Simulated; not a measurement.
Wires are cut from relaxed bulk LiMg (Pm-3m, 19.92 Å³/atom, gap on the mesh 0.00 eV); atoms and period are relaxed, and energies count from that bulk.

Level of theory: DFT PBEsol, scalar-relativistic, plane waves, PAW.

Settings: cutoff 420 eV, Γ-centred mesh 1×1×6 on the computed 12-atom cell, Gaussian smearing of 0.05 eV; no spin polarisation.

Start ([111] wire, 12 host atoms a period):

```yaml
crystal:
  lattice:
    - [13.20000, 0.00000, 0.00000]
    - [0.00000, 14.10000, 0.00000]
    - [0.00000, 0.00000, 5.91552]
  atoms:
    - { symbol: Li, position: [0.34156, 0.32872, 0.00000] }
    - { symbol: Li, position: [0.34156, 0.67128, 0.00000] }
    - { symbol: Li, position: [0.65844, 0.50000, 0.00000] }
    - { symbol: Li, position: [0.55281, 0.32872, 0.33333] }
    - { symbol: Li, position: [0.55281, 0.67128, 0.33333] }
    - { symbol: Li, position: [0.44719, 0.50000, 0.66667] }
    - { symbol: Mg, position: [0.44719, 0.50000, 0.16667] }
    - { symbol: Mg, position: [0.34156, 0.32872, 0.50000] }
    - { symbol: Mg, position: [0.34156, 0.67128, 0.50000] }
    - { symbol: Mg, position: [0.65844, 0.50000, 0.50000] }
    - { symbol: Mg, position: [0.55281, 0.32872, 0.83333] }
    - { symbol: Mg, position: [0.55281, 0.67128, 0.83333] }
```

**Question.** Give the relaxed structure and its energy.

**Answer.** The free energy falls by 79 meV/atom. It ends far from its start (an atom moved by over half a bond, or the period changed much).

| Property | Result |
| --- | --- |
| excess energy (eV per host atom) | 0.509 |
| line energy (eV/Å) | 1.082 |
| period (Å) | 5.647 |
| gap on the mesh (eV) | 0 |

Relaxed structure:
```
Li Mg
1.0
    13.20000    0.00000    0.00000
     0.00000   14.10000    0.00000
     0.00000    0.00000    5.64690
Li Mg
6 6
Direct
  0.31712 0.39099 0.99422
  0.31712 0.60901 0.99422
  0.69579 0.50000 0.06272
  0.60176 0.31979 0.32542
  0.60176 0.68021 0.32542
  0.27682 0.50000 0.51765
  0.48092 0.50000 0.29563
  0.38387 0.31791 0.46900
  0.38387 0.68209 0.46900
  0.68025 0.50000 0.55580
  0.52473 0.38785 0.82880
  0.52473 0.61215 0.82880
```

Each run keeps its start's symmetry and one magnetic start, so lower states can exist.

Time: 40 s on 4 threads of AMD EPYC 9R45 (Zen 5) (shared host), peak memory 1.4 GiB.